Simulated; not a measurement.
## ZrCl (R-3m)

Method: DFT PBE, scalar-relativistic, plane waves, PAW.

Plane waves to 420 eV, a k mesh through Γ of 18×18×18 on the computed 4-atom cell and Gaussian smearing (0.10 eV); no spin polarisation.

The structure is relaxed at this level of theory with its symmetry kept, and needn't be the ground state of this composition.

```xyz
4
Lattice="1.7239 0.9953 9.9361 -1.7239 0.9953 9.9361 0.0000 -1.9905 9.9361" Properties=species:S:1:pos:R:3 pbc="T T T"
Zr    0.0000    0.0000    3.7799
Zr    0.0000    0.0000   26.0285
Cl    0.0000    0.0000   11.9770
Cl    0.0000    0.0000   17.8314
```

**Question.** Formation energy from the elements' standard states (uncorrected)?

**Answer.** -1.331 eV/atom.

**Question.** Kohn–Sham band gap?

**Answer.** none (metal).

**Question.** Density of states at the Fermi level?

**Answer.** 1.0 states/eV per cell.

**Question.** Orbital (Löwdin) character within 0.5 eV of the Fermi level?

**Answer.** Zr 4d 93 %.

**Question.** Bader charge by site (e)?

**Answer.** Zr (2 in the cell) 0.70, Cl (2 in the cell) -0.70.

The cell holds layers, chains or molecules and no dispersion correction was added, so their binding is poorly described.

It was relaxed from a cell as deposited in COD. Löwdin shares on free-atom orbitals overweight diffuse shells.

Wall times with 4 atoms in the input, where recorded: PBE single point, 2 min; PBE cell relaxation, 5.6 min. They ran on one thread of Intel Xeon 6975P-C (Granite Rapids). Launch command: `dft run input.yaml --threads 1 --pin off --max-ram 2560MiB --backend cpu --events-out ev --progress --plain --runs-dir out`. This isn't a like-for-like benchmark. The hosts were shared, and the program was a development build.
